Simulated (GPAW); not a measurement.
# GdBi (Fm-3m) in GPAW: convergence with density grid spacing (A)

Aim: find how far density grid spacing (A) must go before the results for GdBi settle, at PBE. This setting moves, with any that are tied to it; all else stays.

All numbers are computed with GPAW 26.7.0; they aren't measurements. Logs are shortened: lines on timing, memory, paths and dates and some standing lists are left out, and cuts for length are marked. The log counts tension as positive stress, the text compression.

### Step 1. Starting point

It takes space group Fm-3m (No. 225, cubic). The conventional cell has a = 6.388 Å, b = 6.388 Å, c = 6.388 Å, α = 90.00°, β = 90.00°, γ = 90.00°. Bi (site symmetry m-3m) is surrounded by 6 Gd at 3.19 Å. Around Gd (site symmetry m-3m) lie 6 Bi at 3.19 Å.

The cell is a database's computed one.

### Step 2. With density grid spacing (A) 0.24

run.py reads:

```python
from ase.dft.bandgap import bandgap
from ase.io import read, write
from ase.units import GPa
from gpaw import GPAW, PW

atoms = read('GdBi.xyz')
atoms.set_initial_magnetic_moments([0.0, 7.0])

calc = GPAW(mode=PW(800),
            h=0.24,
            xc='PBE',
            kpts={'size': (6, 6, 6), 'gamma': True},
            occupations={'name': 'fermi-dirac', 'width': 0.05},
            nbands=31,
            convergence={'density': 1e-05, 'energy': 1e-05},
            maxiter=100,
            txt='gpaw.txt')
atoms.calc = calc
energy = atoms.get_potential_energy()
forces = atoms.get_forces()
stress = atoms.get_stress()
calc.write('gs.gpw')
write('result.traj', atoms)
print(f'Energy: {energy:.6f} eV')
print('Forces (eV/A):')
print(forces.round(4))
print('Stress (GPa):', (stress / GPa).round(3))
print('Moments:', calc.get_magnetic_moments().round(3))
print('Fermi level:', round(calc.get_fermi_level(), 4), 'eV')
print(f'Gap: {bandgap(calc)[0]:.4f} eV, direct: {bandgap(calc, direct=True)[0]:.4f} eV')
```

GdBi.xyz reads:

```xyz
2
Lattice="0.0000000000 3.1941487437 3.1941487437 3.1941487437 0.0000000000 3.1941487437 3.1941487437 3.1941487437 0.0000000000" Properties=species:S:1:pos:R:3 pbc="T T T"
Bi     3.1941487437      3.1941487437      3.1941487437
Gd     0.0000000000      0.0000000000      0.0000000000
```

Potentials or basis: GPAW PAW data sets (gpaw-data 1.2.1), pw.

The run is started by

```sh
$ OMP_NUM_THREADS=1 python run.py
```

Run time: 61 s. Hardware: 1 thread of Arm Neoverse V2, shared host; peak memory 0.23 GiB.

What came out:

```
Free energy            : -20.2607 eV
Pressure               : 0.3 GPa
Band gap on the k mesh : none (metal or under the smearing width)
Net moment             : 7.00 μB per cell
Site moments           : Bi -0.04; Gd +6.83 μB
```

### Step 3. With density grid spacing (A) 0.2

Edit run.py of step 2 so:

```diff
@@ -9,3 +9,3 @@
 calc = GPAW(mode=PW(800),
-            h=0.24,
+            h=0.2,
             xc='PBE',
```

GdBi.xyz is that of step 2.

Potentials or basis: GPAW PAW data sets (gpaw-data 1.2.1), pw.

The run is started by

```sh
$ OMP_NUM_THREADS=1 python run.py
```

Wall time 84 s (1 thread of Arm Neoverse V2, shared host); peak memory 0.25 GiB.

Results:

* Free energy: -20.2613 eV
* Pressure: 0.4 GPa
* Band gap on the k mesh: none (metal or under the smearing width)
* Net moment: 7.00 μB per cell
* Site moments: Bi -0.04; Gd +6.83 μB

### Step 4. With density grid spacing (A) 0.17

Edit run.py of step 3 so:

```diff
@@ -9,3 +9,3 @@
 calc = GPAW(mode=PW(800),
-            h=0.2,
+            h=0.17,
             xc='PBE',
```

GdBi.xyz is that of step 3.

The run is started by

```sh
$ OMP_NUM_THREADS=1 python run.py
```

It took 1.7 min on 1 thread of Arm Neoverse V2, shared host; peak memory 0.26 GiB.

What came out:

```yaml
Free_energy: -20.2613 eV
Pressure: 0.4 GPa
Band_gap_on_the_k_mesh: none (metal or under the smearing width)
Net_moment: 7.00 μB per cell
Site_moments: Bi -0.04; Gd +6.83 μB
```

### Step 5. With density grid spacing (A) 0.15

Edit run.py of step 4 so:

```diff
@@ -9,3 +9,3 @@
 calc = GPAW(mode=PW(800),
-            h=0.17,
+            h=0.15,
             xc='PBE',
```

GdBi.xyz is that of step 4.

The run is started by

```sh
$ OMP_NUM_THREADS=1 python run.py
```

Wall time 1.8 min (1 thread of Arm Neoverse V2, shared host); peak memory 0.29 GiB.

Results (log left out):

```
Free energy            : -20.2611 eV
Pressure               : 0.4 GPa
Band gap on the k mesh : none (metal or under the smearing width)
Net moment             : 7.00 μB per cell
Site moments           : Bi -0.04; Gd +6.83 μB
```

### Step 6. With density grid spacing (A) 0.13

Edit run.py of step 5 so:

```diff
@@ -9,3 +9,3 @@
 calc = GPAW(mode=PW(800),
-            h=0.15,
+            h=0.13,
             xc='PBE',
```

GdBi.xyz is that of step 5.

Potentials or basis: GPAW PAW data sets (gpaw-data 1.2.1), pw.

The run is started by

```sh
$ OMP_NUM_THREADS=1 python run.py
```

Wall time 3 min (1 thread of Arm Neoverse V2, shared host); peak memory 0.32 GiB.

Results (log left out):

| Quantity | Value |
| --- | --- |
| Free energy | -20.2610 eV |
| Pressure | 0.4 GPa |
| Band gap on the k mesh | none (metal or under the smearing width) |
| Net moment | 7.00 μB per cell |
| Site moments | Bi -0.04; Gd +6.83 μB |

### Step 7. With density grid spacing (A) 0.11

Edit run.py of step 6 so:

```diff
@@ -9,3 +9,3 @@
 calc = GPAW(mode=PW(800),
-            h=0.13,
+            h=0.11,
             xc='PBE',
```

GdBi.xyz is that of step 6.

The run is started by

```sh
$ OMP_NUM_THREADS=1 python run.py
```

Run time: 4.4 min. Hardware: 1 thread of Arm Neoverse V2, shared host; peak memory 0.41 GiB.

It converged, with:

* Free energy: -20.2609 eV
* Pressure: 0.4 GPa
* Band gap on the k mesh: none (metal or under the smearing width)
* Net moment: 7.00 μB per cell
* Site moments: Bi -0.04; Gd +6.83 μB

### Step 8. With density grid spacing (A) 0.09

Edit run.py of step 7 so:

```diff
@@ -9,3 +9,3 @@
 calc = GPAW(mode=PW(800),
-            h=0.11,
+            h=0.09,
             xc='PBE',
```

GdBi.xyz is that of step 7.

Potentials or basis: GPAW PAW data sets (gpaw-data 1.2.1), pw.

The run is started by

```sh
$ OMP_NUM_THREADS=1 python run.py
```

gpaw.txt:

```text
__  _  _
 | _ |_)|_||  |
 |__||  | ||/\| - 26.7.0

Input parameters:
  mode=PW(ecut=800.0),
  convergence={'density': 1e-05, 'energy': 1e-05},
  h=0.09,
  kpts=MonkhorstPack(size=(6, 6, 6), gamma=True),
  maxiter=100,
  nbands=31,
  occupations=Occupations(name='fermi-dirac', width=0.05),
  xc=XC(name='PBE')

Diagonalizing LCAO Hamiltonian
Converting LCAO to pw mode

                 Bi

       Gd

Atoms  # Å, Bohr magnetons
|   | symbol |        x |        y |        z |    initial magnetic moments |
|---|--------|----------|----------|----------|-----------------------------|
| 0 |     Bi | 3.194149 | 3.194149 | 3.194149 | ( 0.0000,  0.0000,  0.0000) |
| 1 |     Gd | 0.000000 | 0.000000 | 0.000000 | ( 0.0000,  0.0000,  7.0000) |

Unit cell  # Å
| periodic |        x |        y |        z |  lengths |    angles |
|----------|----------|----------|----------|----------|-----------|
|      yes | 0.000000 | 3.194149 | 3.194149 | 4.517208 | 60.000000 |
|      yes | 3.194149 | 0.000000 | 3.194149 | 4.517208 | 60.000000 |
|      yes | 3.194149 | 3.194149 | 0.000000 | 4.517208 | 60.000000 |

Number of symmetries: 48
Symmetry operations  # r_c * U_cc + t_c -> r_c
|    | kind |            matrix            |
|----|------|------------------------------|
|  0 |  σ   |  1, 0, 0,  1, 0,-1,  1,-1, 0 |
|  1 |  C2  |  1, 0, 0,  1,-1, 0,  1, 0,-1 |
|  2 |  E   |  1, 0, 0,  0, 1, 0,  0, 0, 1 |
|  3 |  σ   |  1, 0, 0,  0, 0, 1,  0, 1, 0 |
|  4 |  C4  |  1, 0,-1,  1, 0, 0,  1,-1, 0 |
|  5 |  S6  |  1, 0,-1,  1,-1, 0,  1, 0, 0 |
|  6 |  σ   |  1, 0,-1,  0, 1,-1,  0, 0,-1 |
|  7 |  C3  |  1, 0,-1,  0, 0,-1,  0, 1,-1 |
|  8 |  S6  |  1,-1, 0,  1, 0, 0,  1, 0,-1 |
|  9 |  C4  |  1,-1, 0,  1, 0,-1,  1, 0, 0 |
| 10 |  C3  |  1,-1, 0,  0,-1, 1,  0,-1, 0 |
| 11 |  σ   |  1,-1, 0,  0,-1, 0,  0,-1, 1 |
| 12 |  σ   |  0, 1, 0,  1, 0, 0,  0, 0, 1 |
| 13 |  C4  |  0, 1, 0,  0, 1,-1, -1, 1, 0 |
| 14 |  C3  |  0, 1, 0,  0, 0, 1,  1, 0, 0 |
| 15 |  S6  |  0, 1, 0, -1, 1, 0,  0, 1,-1 |
[... 173 lines left out ...]
|iter:   9| |  -20.247578 | -2.84 | -1.75 |  +6.8474|
|iter:  10| |  -20.256417 | -3.74 | -1.90 |  +6.8552|
|iter:  11| |  -20.256250 | -3.29 | -1.95 |  +6.8780|
|iter:  12| |  -20.271296 | -3.22 | -2.32 |  +6.9120|
|iter:  13| |  -20.264777 | -4.08 | -2.05 |  +6.9570|
|iter:  14| |  -20.259360 | -3.66 | -2.26 |  +6.9920|
|iter:  15| |  -20.259194 | -4.88 | -2.97 |  +6.9981|
|iter:  16| |  -20.259181c| -5.75 | -3.39 |  +7.0013|
|iter:  17| |  -20.259182c| -7.17 | -4.16 |  +7.0020|
|iter:  18| |  -20.259182c| -7.62c| -4.74 |  +7.0022|
|iter:  19| |  -20.259182c| -8.40c| -5.25c|  +7.0023|

Converged in 19 steps
Energy contributions relative to reference atoms: (reference = -891549.956878)

Energy contributions:
  Kinetic:          54.228096
  Coulomb:         -48.427681
  Zero:             -2.124834
  External:          0.000000
  Xc:              -23.933114
  Entropy:          -0.003299
  Spinorbit:         0.000000
  ----------------------------
  Free energy:     -20.260832
  Extrapolated:    -20.259182

dipole moment: (-35.576769, -35.576769, -35.576769)  # |e|*Ang

Total magnetic moment: (0.000000, 0.000000, 7.002256)

Local magnetic moments
|        x |        y |         z |
|----------|----------|-----------|
| 0.000000 | 0.000000 | -0.036706 |  # Bi   0
| 0.000000 | 0.000000 |  6.833043 |  # Gd   1

Fermi level: 7.553
Eigenvalues  # (at kpt = [0.000, 0.000, 0.000])
| band index |      eig [eV] | occ [0-1] |      eig [eV] | occ [0-1] |
|------------|---------------|-----------|---------------|-----------|
|          0 |       -37.830 |     1.000 |       -34.724 |     1.000 |
|        ... |               |           |               |           |
|          7 |       -14.396 |     1.000 |       -12.928 |     1.000 |
|          8 |       -14.396 |     1.000 |       -12.928 |     1.000 |
|          9 |        -3.254 |     1.000 |        -3.228 |     1.000 |
|         10 |         2.912 |     1.000 |         7.488 |     0.785 |
|         11 |         2.921 |     1.000 |         7.488 |     0.785 |
|         12 |         2.921 |     1.000 |         7.488 |     0.785 |
[... 8 lines left out ...]
|         21 |         8.653 |     0.000 |         9.306 |     0.000 |
|         22 |         8.653 |     0.000 |         9.306 |     0.000 |
|        ... |               |           |               |           |
|         30 |        19.624 |     0.000 |        20.376 |     0.000 |

No gap
No difference between direct/indirect transitions

Forces  # eV/Ang
|       x |        y |        z |
|---------|----------|----------|
| 0.00000 | -0.00000 | -0.00000 |  # Bi   0
| 0.00000 | -0.00000 |  0.00000 |  # Gd   1

Stress tensor  # eV/Ang^3
|         x |         y |         z |
|-----------|-----------|-----------|
| -0.002199 | -0.000000 | -0.000000 |
| -0.000000 | -0.002199 |  0.000000 |
| -0.000000 |  0.000000 | -0.002199 |

# Writing to gs.gpw (mode='')
```

stdout:

```text
Energy: -20.259182 eV
Forces (eV/A):
[[ 0. -0. -0.]
 [ 0. -0.  0.]]
Stress (GPa): [-0.352 -0.352 -0.352  0.    -0.    -0.   ]
Moments: [-0.037  6.833]
Fermi level: 7.5528 eV
Gap: 0.0000 eV, direct: 0.0000 eV
```

It took 7.7 min on 1 thread of Arm Neoverse V2, shared host; peak memory 0.65 GiB.

What came out:

- Free energy: -20.2608 eV
- Pressure: 0.4 GPa
- Band gap on the k mesh: none (metal or under the smearing width)
- Net moment: 7.00 μB per cell
- Site moments: Bi -0.04; Gd +6.83 μB

### Step 9. The series at a glance

```tsv
density grid spacing (A)	energy less the tightest run, at zero smearing (meV/atom)	SCF cycles	CPU time (s)	peak memory (GiB)
0.24	0.06	19	61	0.23
0.2	-0.22	19	84	0.25
0.17	-0.25	19	100	0.26
0.15	-0.12	19	110	0.29
0.13	-0.08	19	180	0.32
0.11	-0.03	19	260	0.41
0.09	0.00	19	460	0.65
```

Against the tightest run, the energy stays within 1 meV/atom from 0.24 on. The tightest run that finished is the yardstick and may itself not be fully converged.

Caveats: one-centre terms of the f shell are cut off; spin-orbit coupling is left out, which moves the levels of the heavy elements; without U or exact exchange the f levels are misplaced, which can shift volumes.
